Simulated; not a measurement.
**Property card for K2Se**

Computed with DFT PBE, scalar-relativistic, plane waves, PAW.

Plane waves to 420 eV, a k mesh through Γ of 6×6×6 on the computed 3-atom cell and Gaussian smearing (0.02 eV); no spin polarisation.

The structure is relaxed at this level of theory with its symmetry kept.

Space group Fm-3m (No. 225). a = 7.745 Å, b = 7.745 Å, c = 7.745 Å, α = 90.00°, β = 90.00°, γ = 90.00°
| atom | site | symmetry | x | y | z |
| --- | --- | --- | --- | --- | --- |
| K | 8c | -43m | 0.2500 | 0.7500 | 0.7500 |
| Se | 4a | m-3m | 0.0000 | 0.0000 | 0.0000 |

| Item | Value |
| --- | --- |
| Space group | Fm-3m (No. 225) |
| Volume per atom | 38.71 Å³ |
| Formation energy from the elements' standard states (uncorrected) | -1.109 eV/atom |
| Kohn–Sham band gap | 2.09 eV, indirect from (0.000, 0.438, -0.438) to Γ |
| Löwdin character of the top 1 eV of the valence band | Se 4p 89 %, K 4s 8 % |
| Löwdin character of the lowest 1 eV of the conduction band | K 4s 72 %, Se 4s 13 %, Se 4p 11 % |
| Electron masses at the edge by Cartesian direction of the standard setting (m_e; degenerate bands sorted by energy; no spin-orbit coupling) | x: 0.32; y: 0.32; z: 0.32 |
| Hole masses at the edge by Cartesian direction of the standard setting (m_e; degenerate bands sorted by energy; no spin-orbit coupling) | x: 11; y: 7.2; z: 7.2 |
| Bulk modulus | 15.9 GPa |
| Its pressure derivative | 4.4 |
| Electronic dielectric constant xx, yy, zz of the standard setting (independent particles) | 3.7, 3.7, 3.7 |
| Bader charges (e) | K (2 in the cell) 0.75, Se (1 in the cell) -1.51 |

Cost: 12 runs of about 1.2 core-minutes in all, on Arm Neoverse V2 (shared hosts).